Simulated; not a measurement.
# Te15Ru8: the cost of one run

Method: DFT PBE, plane waves, PAW, scalar-relativistic, no spin polarisation.

### 1 The starting structure

The cell holds 23 atoms (Ru8Te15): a = 10.650 Å, b = 6.445 Å, c = 8.074 Å, α = 90.00°, β = 90.00°, γ = 90.00°.

The empty site lies at (6.52, 2.38, 4.01) Å, and Te10 starts at (4.15, 4.09, 4.07) Å. All atoms were shaken by about 0.02 Å to break the symmetry.

As a file:

```xyz
23
Lattice="10.6500 0.0000 0.0000 0.0000 6.4449 0.0000 0.0000 0.0000 8.0744" Properties=species:S:1:pos:R:3 pbc="T T T"
Ru   -0.0067    0.0058    0.0547
Ru    2.6699    3.2085    2.0229
Te    1.1671    2.3925    0.0131
Te    4.1374    4.0879    0.0365
Te    3.8089    0.8456    2.0073
Te    1.5276    5.5946    2.0388
Ru    0.0362   -0.0420    4.0103
Ru    2.6749    3.2443    6.0636
Te    1.1434    2.3635    4.0539
Te    4.1547    4.0890    4.0749
Te    3.8019    0.8499    6.0643
Te    1.5144    5.5693    6.0280
Ru    5.3217    0.0453    0.0445
Ru    7.9817    3.2513    2.0126
Te    6.4679    2.3527    0.0450
Te    9.4638    4.0700   -0.0044
Te    9.1182    0.8275    2.0396
Te    6.8555    5.5970    2.0301
Ru    5.3726   -0.0213    4.0038
Ru    8.0162    3.2191    6.0444
Te    9.4580    4.0806    4.0684
Te    9.1424    0.8731    6.0415
Te    6.8425    5.6079    6.0612
```

### 2 Relaxing the ends and the band

crystal.atoms is the first end and neb.final_atoms the second, which differs in Te10 alone.

The input, input.yaml:

```yaml
crystal:
  lattice:
    - [10.650046, 0.0, 0.0]
    - [0.0, 6.444873, 0.0]
    - [0.0, 0.0, 8.074432]
  atoms:
    - { symbol: Ru, position: [-0.00063091, 0.00089754, 0.00677571] }
    - { symbol: Ru, position: [0.25069336, 0.49783456, 0.25052974] }
    - { symbol: Te, position: [0.10959013, 0.37121958, 0.0016264] }
    - { symbol: Te, position: [0.38848611, 0.63429161, 0.00452231] }
    - { symbol: Te, position: [0.35764151, 0.13120691, 0.24859557] }
    - { symbol: Te, position: [0.14343857, 0.86806659, 0.25250498] }
    - { symbol: Ru, position: [0.00340014, -0.00651525, 0.49666182] }
    - { symbol: Ru, position: [0.25116033, 0.50338551, 0.75095978] }
    - { symbol: Te, position: [0.10736522, 0.36672368, 0.50206277] }
    - { symbol: Te, position: [0.39011329, 0.6344594, 0.50467262] }
    - { symbol: Te, position: [0.35698301, 0.13186932, 0.75104908] }
    - { symbol: Te, position: [0.14219643, 0.86414648, 0.74655022] }
    - { symbol: Ru, position: [0.4996865, 0.00702464, 0.00551199] }
    - { symbol: Ru, position: [0.74944917, 0.5044777, 0.24925035] }
    - { symbol: Te, position: [0.60731636, 0.36505535, 0.00557924] }
    - { symbol: Te, position: [0.88861183, 0.63150382, -0.00055099] }
    - { symbol: Te, position: [0.85616187, 0.12838939, 0.25259598] }
    - { symbol: Te, position: [0.64370475, 0.86844869, 0.25141983] }
    - { symbol: Ru, position: [0.50447054, -0.00329782, 0.49585957] }
    - { symbol: Ru, position: [0.75268939, 0.49947978, 0.74858026] }
    - { symbol: Te, position: [0.88806743, 0.63315276, 0.50386739] }
    - { symbol: Te, position: [0.85843357, 0.13547712, 0.74822464] }
    - { symbol: Te, position: [0.64248294, 0.87012949, 0.75066975] }
kpoints:
  mp_grid: { grid: [2, 2, 2] }
magnetization:
  spin_polarized: false
scf:
  occupations: { method: fermi_dirac, width: 0.1 }
hamiltonian:
  pseudopotentials: { kind: paw }
  xc: pbe
basis:
  ecutwfc: 420
neb:
  images: 3
  relax_end_points: true
  climbing: true
  f_tol: 0.1
  max_iterations: 40
  order_check: false
  final_atoms:
    - { symbol: Ru, position: [-0.00063091, 0.00089754, 0.00677571] }
    - { symbol: Ru, position: [0.25069336, 0.49783456, 0.25052974] }
    - { symbol: Te, position: [0.10959013, 0.37121958, 0.0016264] }
    - { symbol: Te, position: [0.38848611, 0.63429161, 0.00452231] }
    - { symbol: Te, position: [0.35764151, 0.13120691, 0.24859557] }
    - { symbol: Te, position: [0.14343857, 0.86806659, 0.25250498] }
    - { symbol: Ru, position: [0.00340014, -0.00651525, 0.49666182] }
    - { symbol: Ru, position: [0.25116033, 0.50338551, 0.75095978] }
    - { symbol: Te, position: [0.10736522, 0.36672368, 0.50206277] }
    - { symbol: Te, position: [0.61194341, 0.3695772, 0.49707159] }
    - { symbol: Te, position: [0.35698301, 0.13186932, 0.75104908] }
    - { symbol: Te, position: [0.14219643, 0.86414648, 0.74655022] }
    - { symbol: Ru, position: [0.4996865, 0.00702464, 0.00551199] }
    - { symbol: Ru, position: [0.74944917, 0.5044777, 0.24925035] }
    - { symbol: Te, position: [0.60731636, 0.36505535, 0.00557924] }
    - { symbol: Te, position: [0.88861183, 0.63150382, -0.00055099] }
    - { symbol: Te, position: [0.85616187, 0.12838939, 0.25259598] }
    - { symbol: Te, position: [0.64370475, 0.86844869, 0.25141983] }
    - { symbol: Ru, position: [0.50447054, -0.00329782, 0.49585957] }
    - { symbol: Ru, position: [0.75268939, 0.49947978, 0.74858026] }
    - { symbol: Te, position: [0.88806743, 0.63315276, 0.50386739] }
    - { symbol: Te, position: [0.85843357, 0.13547712, 0.74822464] }
    - { symbol: Te, position: [0.64248294, 0.87012949, 0.75066975] }
```

Command:

```console
$ dft run input.yaml --threads 4 --pin off --max-ram 8192MiB --backend cpu --events-out ev --progress --plain --runs-dir out
```

What time and memory should one allow on 4 threads of Arm Neoverse V2, shared host?

About 10 min, with a peak of 4.2 GiB.
